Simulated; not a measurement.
Molecular dynamics on a 2×2×1 supercell (24 atoms) of NbSiAs (P4/nmm), relaxed with r2SCAN. Forces come from PBEsol in a plane-wave code: a Nosé-Hoover thermostat at fixed volume, 1300 K, steps of 1 fs. Classical nuclei, no spin polarisation; a few dozen steps show the first response, not equilibrium.

```yaml
crystal:
  lattice:
    - [7.012115316, 0.0, 0.0]
    - [0.0, 7.012115316, 0.0]
    - [0.0, 0.0, 7.9059200136]
  atoms:
    - { symbol: Nb, position: [0.25, 0.0, 0.2545411559] }
    - { symbol: Nb, position: [0.0, 0.25, 0.7454588441] }
    - { symbol: Si, position: [0.0, 0.0, 0.0] }
    - { symbol: Si, position: [0.25, 0.25, 0.0] }
    - { symbol: As, position: [0.25, 0.0, 0.6125581788] }
    - { symbol: As, position: [0.0, 0.25, 0.3874418212] }
    - { symbol: Nb, position: [0.25, 0.5, 0.2545411559] }
    - { symbol: Nb, position: [0.0, 0.75, 0.7454588441] }
    - { symbol: Si, position: [0.0, 0.5, 0.0] }
    - { symbol: Si, position: [0.25, 0.75, 0.0] }
    - { symbol: As, position: [0.25, 0.5, 0.6125581788] }
    - { symbol: As, position: [0.0, 0.75, 0.3874418212] }
    - { symbol: Nb, position: [0.75, 0.0, 0.2545411559] }
    - { symbol: Nb, position: [0.5, 0.25, 0.7454588441] }
    - { symbol: Si, position: [0.5, 0.0, 0.0] }
    - { symbol: Si, position: [0.75, 0.25, 0.0] }
    - { symbol: As, position: [0.75, 0.0, 0.6125581788] }
    - { symbol: As, position: [0.5, 0.25, 0.3874418212] }
    - { symbol: Nb, position: [0.75, 0.5, 0.2545411559] }
    - { symbol: Nb, position: [0.5, 0.75, 0.7454588441] }
    - { symbol: Si, position: [0.5, 0.5, 0.0] }
    - { symbol: Si, position: [0.75, 0.75, 0.0] }
    - { symbol: As, position: [0.75, 0.5, 0.6125581788] }
    - { symbol: As, position: [0.5, 0.75, 0.3874418212] }
kpoints:
  mp_grid: { grid: [2, 2, 2] }
hamiltonian:
  xc: pbesol
scf:
  occupations: { method: fermi_dirac, width: 0.112 }
md:
  ensemble: nvt_nose_hoover
  temperature: 1300
  timestep: 1.0
  n_steps: 20
  initial_velocities: maxwell_boltzmann
  seed: 1505
```

Command: `dft run input.yaml --threads 4 --pin off --max-ram 4608MiB --backend cpu --events-out ev --progress --plain --runs-dir out`. It took 3.2 min on 4 threads of Arm Neoverse N1 (shared host); peak host memory 1.9 GiB.

Q: How do temperature and energy develop?

A: The temperature goes from 1300 K to 550 K in 20 fs. The thermostat hasn't had time to restore it. The atoms start on their lattice sites with kinetic energy alone, so much of it first passes into potential energy. By the last step the atoms have moved 0.13 Å in the root mean square, the drift of the whole cell taken out, 0.19 Å at most.
```tsv
step	t (fs)	T (K)	free energy F from step 0 (meV/atom)	kinetic energy (meV/atom)	largest force (eV/Å)
0	0	1300	0.0	161.0	0.08
1	1	1297	0.4	160.7	0.18
2	2	1288	1.5	159.6	0.31
3	3	1273	3.3	157.7	0.47
4	4	1253	5.9	155.2	0.62
5	5	1227	9.1	152.0	0.77
6	6	1196	12.9	148.1	0.91
7	7	1160	17.3	143.7	1.05
8	8	1121	22.2	138.9	1.19
9	9	1078	27.5	133.6	1.33
10	10	1032	33.2	127.9	1.46
11	11	985	39.2	122.0	1.59
12	12	935	45.4	115.8	1.71
13	13	884	51.7	109.5	1.81
14	14	833	58.0	103.2	1.92
15	15	783	64.4	96.9	2.03
16	16	733	70.6	90.7	2.13
17	17	684	76.7	84.7	2.23
18	18	637	82.6	78.9	2.33
19	19	592	88.2	73.3	2.42
20	20	550	93.5	68.1	2.51
```

Positions (Å) and forces (eV/Å) at step 20:
```
Nb   1.727  -0.062   2.044     0.185   0.408  -1.274
Nb   0.008   1.790   5.944    -0.250   0.018  -1.198
Si  -0.046  -0.027  -0.162     1.123   0.696   1.584
Si   1.783   1.711  -0.119    -0.236  -0.125   1.627
As   1.646   0.052   4.780     1.344  -0.099   0.400
As  -0.063   1.722   3.095     1.067   0.124   0.001
Nb   1.779   3.540   2.047    -1.275  -1.112  -0.736
Nb   0.082   5.229   5.860    -1.629   0.819   0.086
Si  -0.185   3.554   0.034     1.644  -1.330  -0.371
Si   1.617   5.156  -0.035     0.941   0.948   0.898
As   1.719   3.550   4.882     0.913  -0.670  -0.459
As  -0.080   5.129   3.050     0.605   1.155  -0.046
Nb   5.296   0.108   1.942    -0.560  -2.126   0.902
Nb   3.608   1.867   5.965    -1.278  -1.518  -1.529
Si   3.534  -0.159  -0.041    -1.238   1.756   0.772
Si   5.240   1.668   0.008    -0.141   1.075  -0.291
As   5.285   0.012   4.861    -0.409   0.023  -0.100
As   3.530   1.841   3.040    -0.532  -1.223   0.439
Nb   5.279   3.407   1.996    -0.517   1.161   0.004
Nb   3.457   5.229   5.961     0.602   0.366  -1.442
Si   3.371   3.530   0.027     1.468  -0.228   0.139
Si   5.311   5.332  -0.036    -0.826  -1.076   0.241
As   5.329   3.570   4.963    -0.741  -0.229  -0.632
As   3.577   5.171   2.906    -0.260   1.188   0.985
```

Overlapping bands make a metal at that level, for which these meshes are coarse; small forces, stresses and energy differences are uncertain. A small overlap in a semilocal functional can be an artefact that a hybrid or GW lifts.
